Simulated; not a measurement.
## Substitutions in Cu

Method: DFT PBEsol, scalar-relativistic, plane waves, PAW. Run with 420 eV cutoff, 18×18×6 k-mesh, Gaussian smearing of 0.10 eV, no spin polarisation.

Reference structure (relaxed):

```
Cu
1.0
     2.51980    0.00000    0.00000
    -1.25990    2.18221    0.00000
     0.00000    0.00000    8.23525
Cu
4
Direct
  0.00000 0.00000 0.00000
  0.33333 0.66667 0.25000
  0.00000 0.00000 0.50000
  0.66667 0.33333 0.75000
```

Each substitution replaces an element on all its sites; cell and atoms are then relaxed within the symmetry of the start. The crystals needn't be the stable forms of their compositions. Lengths are those of the primitive cell. Mesh and smearing follow each crystal's size and gap, and all runs are without spin polarisation.

Energies of formation count from the elements' standard states in the same functional (gases as molecules, bromine and mercury as crystals, carbon as graphite, phosphorus as black phosphorus), at zero temperature and without zero-point motion.

Spin-orbit coupling is left out, which matters for the bands and energies of heavy elements.

```csv
change,formula,V (Å³/atom),a (Å),b (Å),c (Å),gap (eV),space group,ΔH_f (eV/atom)
none,Cu,11.32,2.520,2.520,8.235,metal,P6_3/mmc (194),0.005
Cu→Cd,Cd,21.15,2.942,2.942,11.282,metal,P6_3/mmc (194),0.003
Cu→Au,Au,17.02,2.877,2.877,9.497,metal,P6_3/mmc (194),0.005
Cu→Zn,Zn,14.05,2.672,2.672,9.086,metal,P6_3/mmc (194),0.018
Cu→Sr,Sr,52.12,4.190,4.190,13.712,metal,P6_3/mmc (194),0.002
```

Time and hardware: 10 of the runs behind this took 0.79 s to 3.2 min of wall time each (median 16 s), on 1 to 4 threads of AMD EPYC 9R45 (Zen 5) or Arm Neoverse V1 (where recorded). Launch command of the longest: `dft run input.yaml --threads 1 --pin off --max-ram 2560MiB --backend cpu --events-out ev --progress --plain --runs-dir out`. Some hosts were shared, and the program was a development build.
